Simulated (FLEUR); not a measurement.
## CdBr2 under changes of volume

One of the cells (28.030 Å³/atom); the others are scaled copies at fixed shape and fractional positions:

```
CELL_PARAMETERS angstrom
1.97500 1.14027 6.22333
-1.97500 1.14027 6.22333
0.00000 -2.28053 6.22333
ATOMIC_POSITIONS crystal
Cd 0.00000 0.00000 0.00000
Br 0.75000 0.75000 0.75000
Br 0.25000 0.25000 0.25000
```

| Property | Result |
| --- | --- |
| Program | FLEUR MaX-R8.1 (patched build s14) |
| Functional | PBE |
| Potentials or basis | all-electron |
| Basis | FLAPW |
| Kmax | 3.86 1/bohr |
| k mesh | 8 × 8 × 8 |
| Occupations | fermi-dirac, width 0.05 eV |
| Spin | no spin polarisation |

```csv
volume (Å³/atom),energy over the lowest point (meV/atom),gap on the mesh (eV)
26.348,?,?
26.909,52.26,3.02
27.470,34.34,2.95
28.030,20.52,2.88
28.591,10.57,2.82
29.151,3.74,2.76
29.712,0.00,2.70
```

Q: What does the run at 26.348 Å³/atom give?

A: Energy over the lowest point 74.92 meV/atom; gap on the mesh 3.09 eV.

Worked out: A Birch-Murnaghan fit of order 3 (a polynomial in V^(-2/3)) to the other rows has its minimum at 30.25 Å³/atom, just outside them, with B0 = V·E''(V) = 36 GPa and B' = 5.1 at fixed shape and positions, which overstates the stiffness. It gives 74.88 meV/atom at 26.348 Å³/atom, against the run's 74.92. A straight line through the other rows of the gap, of slope -3.22 eV per unit of ln V, extrapolates to 3.08 eV, against the run's 3.09.

Energies are extrapolated to zero smearing.

Caveats: the plane-wave cutoff is short for the semicore states, which can make moduli rough.

A mesh can miss the band edges. Spin-orbit coupling on Br, Cd is left out.

Time and hardware: 7 timed runs behind this (PBE equation of state; inputs of 3 atoms) took 2.1 to 3.1 min of wall time each (median 2.3 min), on one thread of Intel Xeon Platinum 8375C (Ice Lake). Launch command: `inpgen -f crystal.txt -profile fastHighL; fleur`. The hosts were shared, so the times are rough.
